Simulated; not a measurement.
The system is SrFeO3.

```xyz
5
Lattice="3.8288 0.0000 0.0000 0.0000 3.8288 0.0000 0.0000 0.0000 3.8288" Properties=species:S:1:pos:R:3 pbc="T T T"
Sr    0.0000    0.0000    0.0000
Fe    1.9144    1.9144    1.9144
O     1.9144    1.9144    0.0000
O     1.9144    0.0000    1.9144
O     0.0000    1.9144    1.9144
```

The cell is a database's computed one.

A run of the program on this cell left the log below. Logs are shortened: lines on timing, memory, paths and dates and some standing lists are left out, and cuts for length are marked.

```text
Warning: RAYON_NUM_THREADS=2 ignored (pool sized by the plan → 2); use --threads N
scf.n_extra_bands = 12 over 22 filled bands (N_el = 44.0): the run solves 34 bands
Engine: dft, aarch64-unknown-linux-gnu
Pseudopotentials: kind: paw
Pseudopotential: Sr, paw, valence charge 10, recommended cutoff 350 eV (normal), Sr.paw
Pseudopotential: Fe, paw, valence charge 16, recommended cutoff 844 eV (normal), Fe.paw
Pseudopotential: O, paw, valence charge 6, recommended cutoff 930 eV (normal), O.paw
Functional definition: PBEsol
  exchange = pbesol_x
  correlation = pbesol_c
Crystal: 5 atoms, lattice volume = 56.130 Å³
Basis set: ecut = 930 eV, 3695 PW (Γ), exchange–correlation on 90×90×90 points (8 copies of the dense FFT grid, shifted against one another)
Bands: 34, of which v1, the nominal top of the filled ones, is band 22 counted from 1 (21 counted from 0)
Symmetry: 48 space group operations
Space group: Pm-3m (ITA 221), of the structure as read, at distance tolerance 3.8e-5 Å
Magnetic group: BNS 221.92 (UNI 1594), of the structure as read, at distance tolerance 3.8e-5 Å
k-points: 20 of 343
Non-local potential: Sr, projectors of the file, l = 0: 2, l = 1: 2, l = 2: 2, l = 3: 1
Non-local potential: Fe, projectors of the file, l = 0: 3, l = 1: 3, l = 2: 3, l = 3: 2
Non-local potential: O, projectors of the file, l = 0: 2, l = 1: 2, l = 2: 1
PAW form: soft (Blöchl's): semilocal exchange-correlation on the pseudo side does not see the compensation charge
PAW frozen core: Sr, regenerated for the run's functional, and the local potential with it (the file was generated under x = pbe(κ = 0.804, μ = 0.2195149727645171), c = pbe(β = 0.06672455060314922))
PAW frozen core: Fe, regenerated for the run's functional, and the local potential with it (the file was generated under x = pbe(κ = 0.804, μ = 0.2195149727645171), c = pbe(β = 0.06672455060314922))
PAW frozen core: O, regenerated for the run's functional, and the local potential with it (the file was generated under x = pbe(κ = 0.804, μ = 0.2195149727645171), c = pbe(β = 0.06672455060314922))
PAW one-centre angular grid: Sr, 194 points (default); XC on 64 Gauss nodes
PAW one-centre angular grid: Fe, 590 points (default); XC on 64 Gauss nodes
PAW one-centre angular grid: O, 110 points (default); XC on 64 Gauss nodes
[... 33 lines left out ...]
Fermi energy:    10.990044 eV
--- Per-component energies (eV) ---
  E_band       = -351.075400
  E_kinetic    = 1572.977999
  E_local      = -5181.558637  (includes V_loc(G=0)·N_el)
  E_nonlocal   = 938.855198
  E_hartree    = 1590.903774
  E_xc         = -612.362869
  E_vxc        = -724.655108  (∫ρ·V_xc dr)
  E_paw        = -4245.335682  (= ΣΔE_a)
  E_vpaw       = -138.507218  (= ΣTr[D̂ρ^β])
  E_aug_tail   = 0.000011  (compensation charges beyond the density's cutoff)
  E_ewald      = -3693.007883
  E_core_change = 0.418915  (= ΣΔE_core)
  E_smearing   = -0.017055  (= −TS)
  E_closure    = 0.000000  (closes the sum)
  Σ components = -9629.126229   (vs F -9629.126229, Δ=0.00e0)
--- Forces (eV/Å), atoms counted from 1 ---
  atom   1  Sr    -0.00000000     0.00000000     0.00000000
  atom   2  Fe     0.00000000    -0.00000000     0.00000000
  atom   3  O      0.00000000    -0.00000000    -0.00000000
  atom   4  O      0.00000000    -0.00000000    -0.00000000
  atom   5  O      0.00000000    -0.00000000    -0.00000000
  max |Σ_I F_I| component: 6.04e-28 eV/Å
--- Stress (GPa, compression-positive) ---
       -6.189212       0.000000       0.000000
        0.000000      -6.189212       0.000000
        0.000000       0.000000      -6.189212
  P = ⅓ Tr σ = -6.1892 GPa (-61.892 kbar)
--- Band table (eV; the first three rows and the last of 40) ---
  k-point 0 ↑: bands = ["-78.7957", "-44.9105", "-44.9105", "-44.9105", "-21.8397", "-7.7941", "-6.2684", "-6.2684", "-3.8856", "-3.8856", "-3.8856", "6.3163", "6.3163", "6.3163", "7.4355", "7.4355", "7.4355", "8.9007", "8.9007", "8.9532", "8.9532", "8.9532", "9.7213", "9.7213", "9.7213", "15.9407", "15.9407", "16.9503", "18.7091", "18.7091", "18.7091", "21.6707", "27.4301", "27.4301"]
  k-point 1 ↑: bands = ["-78.7957", "-44.9110", "-44.9105", "-44.9105", "-21.8334", "-7.7844", "-6.3443", "-6.2598", "-3.8712", "-3.8712", "-3.7560", "5.8267", "6.2944", "6.2944", "7.2248", "7.2248", "7.4408", "8.5534", "8.7658", "8.9088", "9.0865", "9.0865", "9.7463", "9.7463", "10.2709", "16.2941", "16.3109", "17.4345", "18.7386", "18.9957", "18.9957", "21.9756", "27.1606", "27.3739"]
  k-point 2 ↑: bands = ["-78.7957", "-44.9119", "-44.9104", "-44.9104", "-21.8192", "-7.7913", "-6.4422", "-6.2404", "-3.8385", "-3.8385", "-3.5063", "4.9795", "6.2637", "6.2637", "6.8287", "6.8287", "7.4525", "8.0100", "8.4060", "8.9082", "9.2002", "9.2002", "9.9045", "9.9045", "11.0549", "17.1408", "17.1889", "18.6872", "18.8082", "19.6657", "19.6657", "22.7021", "25.9900", "27.2332"]
  k-point 19 ↓: bands = ["-75.5330", "-41.7368", "-41.7368", "-41.7368", "-21.7474", "-6.3166", "-6.1509", "-6.1509", "-4.1393", "-4.1393", "-4.0283", "4.1912", "5.7053", "5.7053", "6.5171", "6.6380", "6.6380", "10.3939", "10.3939", "10.4946", "12.2691", "12.2869", "12.2869", "15.2153", "15.2153", "17.8952", "17.9590", "17.9590", "20.5262", "20.5262", "21.5489", "25.0958", "25.4338", "25.4338"]
```

**Question.** What input gives this log?

**Answer.** Band structure with PBEsol, collinear spin, ferromagnetic start. The files as run (others can give the same):

input.yaml
```yaml
crystal:
  lattice:
    - [3.8288137933, 0.0, 0.0]
    - [0.0, 3.8288137933, 0.0]
    - [0.0, 0.0, 3.8288137933]
  atoms:
    - { symbol: Sr, position: [0.0, 0.0, 0.0] }
    - { symbol: Fe, position: [0.5, 0.5, 0.5], spin: 3.0 }
    - { symbol: O, position: [0.5, 0.5, 0.0] }
    - { symbol: O, position: [0.5, 0.0, 0.5] }
    - { symbol: O, position: [0.0, 0.5, 0.5] }
hamiltonian:
  xc: pbesol
  pseudopotentials: { kind: paw, source: dft }
magnetization:
  spin_polarized: true
kpoints:
  mp_grid: { grid: [7, 7, 7] }
  band_path:
    path:
      - [[0.0, 0.0, 0.0], [0.0, 0.5, 0.0], [0.5, 0.5, 0.0], [0.0, 0.0, 0.0], [0.5, 0.5, 0.5], [0.0, 0.5, 0.0]]
      - [[0.5, 0.5, 0.0], [0.5, 0.5, 0.5]]
    npoints: 14
scf:
  occupations: { method: fermi_dirac, width: 0.05 }
  n_extra_bands: 12
output:
  forces: true
  stress: true
  eigenvalues: true
  fatbands: true
```

Potentials or basis: built-in PAW earlier set.
Command:
```bash
$ dft run input.yaml --threads 2 --pin off --max-ram 5632MiB --backend cpu --events-out ev --progress --plain --runs-dir out
```

Caveat: a cell with one magnetic atom can't hold antiferromagnetic order, which such compounds often take; semilocal functionals often make such compounds metallic where correlation or magnetic order opens a gap, which also shifts bond lengths; the PAW data sets come from PBE, with cores solved anew for the run's functional, which leaves a small shift of forces and pressure.

Time and hardware: the PBEsol band structure behind this (5 atoms in its input) took 30 s (wall time) on 2 threads of Arm Neoverse V2, with a peak memory of 0.74 GiB. The host was shared with other jobs. The program was a development build.
